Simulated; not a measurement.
A plane-wave DFT run (scalar-relativistic PAW potentials unless the input names others): input and command.

```yaml
crystal:
  lattice:
    - [0.0, 2.3163751064, 2.3163751064]
    - [2.3163751064, 0.0, 2.3163751064]
    - [2.3163751064, 2.3163751064, 0.0]
  atoms:
    - { symbol: Sc, position: [0.0, 0.0, 0.0] }
    - { symbol: C, position: [0.5, 0.5, 0.5] }
basis:
  ecutwfc: 420
kpoints:
  mp_grid: { grid: [16, 16, 16] }
hamiltonian:
  xc: lda+u
scf:
  occupations: { method: gaussian, width: 0.1 }
  max_iter: 75
output:
  forces: true
  eigenvalues: true
  stress: true
```

```bash
dft run input.yaml --threads 1 --pin off --max-ram 1331MiB --backend cpu --events-out ev --progress --plain --runs-dir out
```

Question: What will the program do with this input?

Answer: The program refuses it, because of an unknown functional (hamiltonian.xc: "pbe" → "lda+u"). With the sound run's settings it is accepted.

Abridged log:
```
Error: YAML parse error: error: line 14 column 7: hamiltonian.xc: unknown variant `lda+u`, expected one of `lda`, `lda-pw`, `pw92`, `pbe`, `pbesol`, `rpbe`, `revpbe`, `blyp`, `pbe0`, `revpbe0`, `b3lyp`, `b3lyp5`, `hse06`, `wpbeh`, `hiss`, `lc_wpbe`, `cam_b3lyp`, `hf`, `r2scan`, `r2scanh`, `r2scan0`, `r2scan50`
  --> <input>:14:7
   |
12 |   mp_grid: { grid: [16, 16, 16] }
13 | hamiltonian:
14 |   xc: lda+u
   |       ^ hamiltonian.xc: unknown variant `lda+u`, expected one of `lda`, `lda-pw`, `pw92`, `pbe`, `pbesol`, `rpbe`, `revpbe`, `blyp`, `pbe0`, `revpbe0`, `b3lyp`, `b3lyp5`, `hse06`, `wpbeh`, `hiss`, `lc_wpbe`, `cam_b3lyp`, `hf`, `r2scan`, `r2scanh`, `r2scan0`, `r2scan50`
15 | scf:
16 |   occupations: { method: gaussian, width: 0.1 }
   |
```